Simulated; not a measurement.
## Clamped-ion strain scan in SiO2

The calculation used DFT PBEsol, scalar-relativistic, plane waves, PAW. Cutoff 420 eV, Γ-centred 8×8×8 k-points, Gaussian smearing of 0.05 eV. No spin polarisation. Energies are free energies at this smearing, counted from the undisturbed cell; pressure is positive in compression.

The starting cell (as given, not relaxed at this level; it stands at 1.1 GPa; this form isn't the usual structure):

```
Si O
1.0
    -2.37405    2.37405    3.74400
     2.37405   -2.37405    3.74400
     2.37405    2.37405   -3.74400
Si O
2 4
Direct
  0.00000 0.00000 0.00000
  0.75000 0.25000 0.50000
  0.99838 0.62500 0.87338
  0.37500 0.24838 0.37338
  0.75162 0.12500 0.12662
  0.87500 0.00162 0.62662
```

The cell is strained by ε times the Voigt pattern (0, 0, 0, 0, 0, 1) (xx, yy, zz, yz, xz, xy; engineering shear) with fractional coordinates fixed.

```tsv
ε	ΔE (meV/atom)	stress summed along the pattern (GPa, tension positive)	pressure (GPa)	gap on the mesh (eV)
-0.1500	109.3	-16.29	3.6	5.56
-0.0750	27.3	-8.21	1.7	5.82
0.0000	0.0	0.00	1.1	5.97
0.0187	1.7	2.05	?	?
0.0375	6.8	4.11	1.2	5.91
0.0562	15.3	6.16	1.4	5.87
0.0937	42.7	10.24	?	?
0.1125	61.5	12.28	2.5	5.70
0.1312	83.6	14.28	3.0	5.63
```

By symmetry 0.1500 repeats -0.1500, -0.1125 repeats 0.1125, 0.0750 repeats -0.0750, -0.0375 repeats 0.0375 in energy, with the opposite slope along the path.

Task: Give the withheld values.

Result: pressure (GPa) at ε = 0.0187: 1.1; gap on the mesh (eV) at ε = 0.0187: 5.94; pressure (GPa) at ε = 0.0937: 2.1; gap on the mesh (eV) at ε = 0.0937: 5.76.

Cost: 9 of the runs behind this (PBEsol single point; inputs of 6 atoms) took 1.9 to 5.3 s of wall time each (median 1.9 s), on 2 to 4 threads of Arm Neoverse V2 or Intel Xeon 6975P-C (Granite Rapids). Launch command of the longest: `dft run input.yaml --threads 2 --pin off --max-ram 5120MiB --backend cpu --events-out ev --progress --plain --runs-dir out`. The hosts were shared, and the program was a development build.
